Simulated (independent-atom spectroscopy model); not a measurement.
## Ni₃Te₂: electron backscattering and penetration

Material: Ni₃Te₂, density 8.229 g/cm³ (from a cell in the Crystallography Open Database). Monte Carlo simulation with 6000 electron tracks, free-atom Dirac elastic cross sections and the Joy-Luo stopping power; no straggling, secondaries or channelling.

Beam tilt 60° from the normal.

```csv
beam (keV),backscatter coefficient,mean exit energy / beam energy,depth holding 99 % of tracks (nm),median deposition depth (nm),radius holding 90 % of exits (nm)
5,0.52,0.77,110,28,70
10,0.54,0.79,340,86,200
25,0.55,0.80,1500,400,890
```

Run: 1.0 s of CPU time on 1 thread of Intel(R) Xeon(R) Processor @ 2.60GHz (shared host), peak memory 0.87 GiB.
